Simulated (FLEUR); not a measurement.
Crystal: TbO2.

```
CELL_PARAMETERS angstrom
0.00000 2.61000 2.61000
2.61000 0.00000 2.61000
2.61000 2.61000 0.00000
ATOMIC_POSITIONS crystal
Tb 0.00000 0.00000 0.00000
O 0.75000 0.75000 0.75000
O 0.25000 0.25000 0.25000
```

Base run:

- Program: FLEUR MaX-R8.1 (later development tree)
- Functional: r2SCAN
- Potentials or basis: all-electron
- Basis: FLAPW
- Kmax: 4.62 1/bohr
- k mesh: 9 × 9 × 9
- Occupations: fermi-dirac, width 0.05 eV
- Spin: collinear spin, ferromagnetic start
- Starting moments: [6.001, 0.0, 0.0] μB

Its results: band gap on the k mesh 0.76 eV, indirect (least direct gap 0.85 eV); net moment 7.00 μB per cell; site moments Tb +6.45; O +0.24 μB.

Q: The run is repeated on the same cell with these changes: functional from r2SCAN to PBE. What comes out?

A: Band gap on the k mesh 0.31 eV, indirect (least direct gap 0.38 eV); net moment 6.99 μB per cell; site moments Tb +6.31; O +0.29 μB.

r2SCAN gives the wider gap, since meta-GGAs in the generalised Kohn-Sham scheme recover part of the derivative discontinuity.

Caveats: the magnetic or orbital state may not be the lowest; spin-orbit coupling is left out, which moves the levels of the heavy elements; without U or exact exchange the f levels are misplaced, which can shift volumes; the meta-GGA is that of a development version, with a GGA for the radial functions and cores and without core tails (some runs).

A k mesh can miss the band edges.

Wall times with 3 atoms in the input: PBE band structure, 2.3 min; r2SCAN band structure, 3.3 min. They ran on one thread of Arm Neoverse V2. Launch command: `inpgen -f crystal.txt -profile fastHighL; fleur_MPI; fleur_MPI (bands)`. Each time covers all that its run computed. The hosts were shared, so the times are rough.
